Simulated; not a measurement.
**Ta: the effect of functional**

The system is Ta.

```
Ta
1.0
    -1.65128    1.65128    1.65128
     1.65128   -1.65128    1.65128
     1.65128    1.65128   -1.65128
Ta
1
Direct
  0.00000 0.00000 0.00000
```

Alike in all runs:

```yaml
Program: an electronic-structure code
Task: band structure
Potentials_or_basis: all-electron LAPW, scalar-relativistic
Cutoff: 262 eV (chosen from the basis error)
Basis_error_allowed: 0.001 eV/atom
k_mesh: 11 × 11 × 11
Occupations: fermi-dirac, width 0.05 eV
Spin: no spin polarisation
```

Problem. One run gave: pressure -9.5 GPa. Which functional did it use?
A. r2SCAN
B. LDA
C. PBEsol

Solution. B.

| functional | pressure (GPa) |
| --- | --- |
| PBEsol | -4.4 |
| LDA | -9.5 |
| r2SCAN | -0.1 |

Runs at the PBE level aren't shown here.

Wall times: LDA band structure, 6.8 s; PBEsol band structure, 7.8 s; r2SCAN band structure, 10 s. They ran on one thread of Arm Neoverse V2. Each time covers all that its run computed. The hosts were shared, and the program was a development build.
